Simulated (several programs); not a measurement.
## What each method gives for InS (Pnnm)

Measured values to be reproduced:
- volume: 23.38 Å³ an atom (from the lattice constants; a, Pnnm cell; 275 K; “Physical, optical and nonlinear properties of InS single crystal”; 2013; arxiv:1309.7485)

InS (started from an entry of an open crystallographic database), relaxed with r2SCAN in the unnamed code, was computed with several methods. Space group Pnnm (No. 58), orthorhombic; conventional cell a = 4.698 Å, b = 10.671 Å, c = 3.964 Å, 24.84 Å³ an atom. Around In lie 3 S at 2.53–2.56 Å and 1 In at 2.80 Å; around S lie 3 In at 2.53–2.56 Å. Spin-unpolarised throughout.

```xyz
8
Lattice="4.6977 0.0000 0.0000 0.0000 10.6715 0.0000 0.0000 0.0000 3.9644" Properties=species:S:1:pos:R:3 pbc="T T T"
In    0.5808    1.2739    0.0000
In    4.1169    9.3976    0.0000
In    2.9296    4.0618    1.9822
In    1.7680    6.6096    1.9822
S     4.5006    3.6762    0.0000
S     0.1971    6.9953    0.0000
S     2.1517    1.6596    1.9822
S     2.5459    9.0119    1.9822
```

Gaps and times are for a single point on this cell; volume and bulk modulus come from each method's own relaxation or energy curve at fixed shape, which is too stiff where a cell has free coordinates or axes. Times are rough, from shared hosts (Arm Neoverse V1; Intel Xeon Platinum 8488C; NVIDIA H100 80GB HBM3), and each method has its own mesh and cell size. A double dagger marks a value from a curve with shape and coordinates held. PM6 (MOPAC), PM7 (MOPAC), GFN2-xTB (tblite) treat a cluster of cells at its zone centre, which samples few k points: where these miss a band edge, the gap comes out too large for that reason alone. Gaps from k meshes are read at a limited set of points (mesh, symmetry points, PBE's band edges), so each method's own least gap may be somewhat smaller. xTB and the PM methods were fitted mostly to molecules, and can miss a solid's gap by electronvolts. Minimal bases can be far off for gaps. Times of the plane-wave ladder aren't listed, since it ran on unlike processors and cards. GLLB-SC's gap includes the derivative discontinuity. d marks a direct gap, i an indirect one (no mark: not told apart), a dash a value that wasn't computed or didn't pass its checks.

| method | kind | gap (eV) | own volume (Å³/atom) | bulk modulus (GPa) | atoms computed | processor time |
| --- | --- | --- | --- | --- | --- | --- |
| PBEsol | semilocal | – | 23.05 | – | 8 | – |
| GFN2-xTB (tblite) | tight binding | 0.95 | 25.22‡ | 49‡ | cluster | – |
| light PBE (260 eV and a coarse mesh) | light plane-wave | 1.40 i | – | – | 8 | 4.6 s |
| PM7 (MOPAC) | semi-empirical | 6.81 | 23.16‡ | 121‡ | cluster | – |
| PM6 (MOPAC) | semi-empirical | 6.79 | – | – | cluster | – |
| PBE/SZV (CP2K) | small basis | 1.24 i | – | – | 8 | – |
| PBE+SOC | semilocal | 1.41 i | – | – | 8 | – |
| LDA | semilocal | 1.25 i | 22.13 | – | 8 | – |
| PBE | semilocal | 1.41 i | 26.01 | 55‡ | 8 | – |
| PBE/DZVP (CP2K) | small basis | 1.39 i | – | – | 8 | – |
| r2SCAN | semilocal | 1.78 i | 24.84 | 65‡ | 8 | – |
| GLLB-SC (GPAW) | model potential | 2.47 | – | – | 8 | – |
| HSE06 | hybrid | 2.19 i | – | – | 8 | – |
| PBE0 | hybrid | 2.80 i | – | – | 8 | – |
| DDH-PBE0 | hybrid | 2.01 i | – | – | 8 | – |
| r2SCAN0 | hybrid | 3.05 i | – | – | 8 | – |

Against HSE06 (2.19 eV) and with closed or daggered gaps left aside, the nearest gap at the points sampled is that of DDH-PBE0 (-0.18 eV) and the farthest that of PM7 (MOPAC) (+4.62 eV). HSE06 is only a yardstick of convenience, and nearness to it can be luck.

Volumes against r2SCAN's: PBEsol -7.2 %, LDA -10.9 %, PBE +4.7 %.

Runs without a result: GFN1-xTB (tblite) (single point), PBE/SZV (CP2K) (relaxation).

Comparison with experiment:
- Volume, measured 23.38 Å³ an atom: PBEsol -1.4 %, LDA -5.3 %, PBE +11.3 %, r2SCAN +6.3 %.
The calculations are for a static lattice; samples hold vibrations, temperature and, in optical gaps, excitons. A measured value is shown where most reports agree with it, and only for the quantities listed.

Only the rows marked +SOC include spin-orbit coupling.
